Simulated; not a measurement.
# Which way does SnO2 + ZrS2 ⇌ SnS2 + ZrO2 run?

Plane-wave DFT with scalar-relativistic PAW potentials, cutoff 420 eV, Γ-centred meshes chosen by cell and gap, Gaussian smearing with energies taken to zero width. Every cell was relaxed (cell and atoms) in a run of its own, within the symmetry of its start. Functional: PBE.

Total energies hold large constants for each element; a whole number of eV per atom of each element is taken off below, which cancels in a balanced reaction.

```tsv
compound	lowest structure computed	structures tried	V (Å³/atom)	gap on mesh (eV)	E (eV per formula unit, common shift removed)
SnO2	P4_2/mnm	10	12.58	0.68	-4.9846
ZrS2	P-3m1	6	26.49	1.14	-4.6537
SnS2	P6_3mc	9	27.64	1.51	-1.4851
ZrO2	P2_1/c	12	12.02	3.65	-10.0339
```

Work out the reaction energy at 0 K.

ΔE = E(SnS2) + E(ZrO2) − E(SnO2) − E(ZrS2) = -1.881 eV, or -181 kJ per mole of reaction (-313 meV/atom). The right side is lower: Sn takes S and Zr takes O. Pauling's electronegativities (Zr 1.33, Sn 1.96; O 3.44, S 2.58) would pair Zr with O, the most ionic bond; the result follows that. All four are computed as solids; where they are solids at ordinary conditions entropy changes little. A lower structure that wasn't tried would shift the value, and mixed crystals may lie lower than either side. This functional puts SnS2 lowest in P6_3mc, which isn't its usual phase at room temperature.

Each cell of SnS2, ZrS2 holds layers, and where no dispersion correction was added their binding is poorly described.

Time and hardware: 4 timed runs behind this (PBE cell relaxation; inputs of 3 to 12 atoms) needed 1.4 to 81 s of wall time each, on 1 to 8 threads of various AMD EPYC, Arm Neoverse and Intel Xeon processors. Launch command of the longest: `dft run input.yaml --threads 8 --pin off --max-ram 20480MiB --backend cpu --events-out ev --progress --plain --runs-dir out`. The hosts were shared, and the program was a development build.
